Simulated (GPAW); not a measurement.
A run of GPAW 26.7.0:

The input run.py:

```python
import numpy as np
from ase.dft.bandgap import bandgap
from ase.io import write
from ase.spacegroup import crystal
from gpaw import GPAW, PW
from gpaw.xc import parametrizedxc

class ScaledMGGA(parametrizedxc.ParametrizedKernel):
    """Weighted sum of Libxc meta-GGA parts, named like '0.75_MGGA_X_..+1.0_MGGA_C_..'."""
    def __init__(self, name):
        super().__init__(name)
        self.type = 'MGGA'

    def calculate(self, e_g, n_sg, dedn_sg, sigma_xg, dedsigma_xg, tau_sg, dedtau_sg):
        e_g[:] = dedsigma_xg[:] = dedtau_sg[:] = 0.0
        for kernel, c in zip(self.kernels, self.coefs):
            e, v, s, t = [np.zeros_like(x) for x in [e_g, dedn_sg, dedsigma_xg, dedtau_sg]]
            kernel.calculate(e, n_sg, v, sigma_xg, s, tau_sg, t)
            e_g += c * e
            dedn_sg += c * v
            dedsigma_xg += c * s
            dedtau_sg += c * t

parametrizedxc.ParametrizedKernel = ScaledMGGA

# Cr 4c
# N 4a
atoms = crystal(['Cr', 'N'],
                basis=[[0.25, 0.25, 0.25],
                       [0.0, 0.0, 0.0]],
                spacegroup=216, setting=1,  # F-43m
                cellpar=[4.39971644, 4.39971644, 4.39971644, 90.0, 90.0, 90.0],
                primitive_cell=True)
atoms.set_initial_magnetic_moments([4.0, 0.0])

calc = GPAW(mode=PW(600),
            xc={'name': '0.900_MGGA_X_R2SCAN+1.0_MGGA_C_R2SCAN', 'fraction': 0.1, 'omega': 0.0, 'backend': 'pw'},
            kpts={'size': (3, 3, 3), 'gamma': True},
            occupations={'name': 'fermi-dirac', 'width': 0.05},
            nbands=15,
            convergence={'density': 0.0001},
            maxiter=40,
            txt='gpaw.txt')
atoms.calc = calc
energy = atoms.get_potential_energy()
calc.write('gs.gpw')
write('result.traj', atoms)
print(f'Energy: {energy:.6f} eV')
print('Moments:', calc.get_magnetic_moments().round(3))
print('Fermi level:', round(calc.get_fermi_level(), 4), 'eV')
print(f'Gap: {bandgap(calc)[0]:.4f} eV, direct: {bandgap(calc, direct=True)[0]:.4f} eV')
```

Potentials or basis: GPAW PAW data sets (gpaw-data 1.2.1), pw.

Run with:

```console
$ OMP_NUM_THREADS=1 python run.py
```

Hardware: 1 thread of Arm Neoverse V1, with other jobs on the host.

How long does it take, and how much memory?

Wall time 13 min on 1 thread of Arm Neoverse V1, on a shared host, peak memory 0.3 GiB. Counts: scf iterations 17, plane waves 725, bands 15, k points 4.
